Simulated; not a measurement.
The system is TlCl.

```
Tl Cl
1.0
     3.83400    0.00000    0.00000
     0.00000    3.83400    0.00000
     0.00000    0.00000    3.83400
Tl Cl
1 1
Direct
  0.00000 0.00000 0.00000
  0.50000 0.50000 0.50000
```

Base run:

```yaml
Program: an electronic-structure code
Functional: revPBE
Potentials_or_basis: all-electron LAPW, scalar-relativistic
Cutoff: 146 eV (chosen from the basis error)
Basis_error_allowed: 0.001 eV/atom
k_mesh: 7 × 7 × 7
Occupations: fermi-dirac, width 0.05 eV
Spin: no spin polarisation
```

Its results: pressure 2.9 GPa.

Task: The run is repeated on the same cell with these changes: functional from revPBE to r2SCAN. What comes out?

Result: Pressure 0.1 GPa.

Of two timed runs behind this (inputs of 2 atoms), the shorter took 7 s of wall time and the longer 11 s, on one thread of Arm Neoverse V1. The hosts were shared, and the program was a development build.
